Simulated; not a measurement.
What does this script print? It uses the DFT code, driven from Python.

Script `xc.py`:
```python
"""Functional comparison for ZrPt (totals differ with the potentials too)."""

import csv

import dft as az

lattice = az.Lattice.of(
    (3.31, 0.0, 0.0),
    (0.0, 3.31, 0.0),
    (0.0, 0.0, 3.31),
)
sites = [
    ("Zr", (0.5, 0.5, 0.5)),
    ("Pt", (0.0, 0.0, 0.0)),
]
cell = az.Crystal(lattice=lattice)
for symbol, position in sites:
    cell = cell.atom(symbol, position)

job = cell.calculation()
job = job.pseudopotentials("paw").basis(41 * az.Ry)
job = job.accuracy("medium")
job = job.kpoints(spacing=0.29).occupations(az.OccupationsMethod.COLD)
job = job.scf(algorithm="density_mixing", self_checks="low")
job = job.band_table()

rows = []
for value in ["pbesol", "revpbe", "rpbe", "r2scan", "lda"]:
    summary = job.functional(value).run(threads=1).report
    rows.append((value, summary["free_energy_ev"] / len(summary["lattice"]["sites"]), summary["n_iterations"], summary["gap_by_band_count_ev"], summary["n_kpoints"]))

with open("xc.csv", "w", newline="") as handle:
    writer = csv.writer(handle)
    writer.writerow(["functional", "F/atom (eV)", "iterations", "gap by band count (eV)", "k-points"])
    writer.writerows([round(v, 5) if isinstance(v, float) else v for v in row] for row in rows)
print(open("xc.csv").read())
```

`python xc.py` gives:
```text
functional,F/atom (eV),iterations,gap by band count (eV),k-points
pbesol,-8257.15056,5,-2.17458,20
revpbe,-8361.6607,5,-2.17199,20
rpbe,-8364.62139,5,-2.17266,20
r2scan,-8366.88672,7,-2.35769,20
lda,-8162.16052,5,-2.16721,20
```

Caveats:
- For a metal this k-point mesh is coarse: on a finer one energies can move by several to tens of meV an atom and pressures by half a GPa or more, differences at one mesh by less.
- A gap by band count of zero or less means overlapping bands, a metal.
- The starting cell is as deposited in a crystallographic database; the results hold for this polymorph, which needn't be the stable one.
- Levels are Kohn-Sham eigenvalues on this mesh, without spin-orbit coupling.
- Total energies of different functionals can't be compared; pressures, moments and gaps at this one structure can.

(Lines on the test bed's own set-up are left out of the output.)

Cost: 6 timed runs behind this (inputs of 2 atoms) needed 0.8 to 8.1 s of wall time each (median 1 s), on one thread (processor not recorded). The program was a development build.
